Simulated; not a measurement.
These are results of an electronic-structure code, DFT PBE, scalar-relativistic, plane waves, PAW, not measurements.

Cutoff 420 eV; k points 9×9×4 on the computed 4-atom cell (Γ-centred); Gaussian smearing, width 0.02 eV; no spin polarisation.

```xyz
4
Lattice="4.2865 0.0000 0.0000 -2.1433 3.7122 0.0000 0.0000 0.0000 6.4896" Properties=species:S:1:pos:R:3 pbc="T T T"
Zn    0.0000    0.0000    6.2972
Cd    0.0000    2.4748    3.2957
S     0.0000    2.4748    6.0074
S     0.0000    0.0000    2.2592
```

Is this geometry at equilibrium? Which atom feels the largest force?

It isn't. Atom 3 (S) feels (0.00, 0.00, -1.13) eV/Å, 1.134 eV/Å in size.

Give all forces and the stress.

```json
{"atom": "Zn1", "Fx": "0.000", "Fy": "0.000", "Fz": "0.782"}
{"atom": "Cd2", "Fx": "0.000", "Fy": "0.000", "Fz": "-0.382"}
{"atom": "S3", "Fx": "0.000", "Fy": "0.000", "Fz": "-1.134"}
{"atom": "S4", "Fx": "0.000", "Fy": "0.000", "Fz": "0.733"}
```
Stress (GPa, compression positive):
```
-6.64  0.00  0.00
 0.00 -6.64  0.00
 0.00  0.00 -4.00
```

Run time: the PBE single point behind this (4 atoms in its input) needed 16 s on one thread (processor not recorded). The program was a development build.
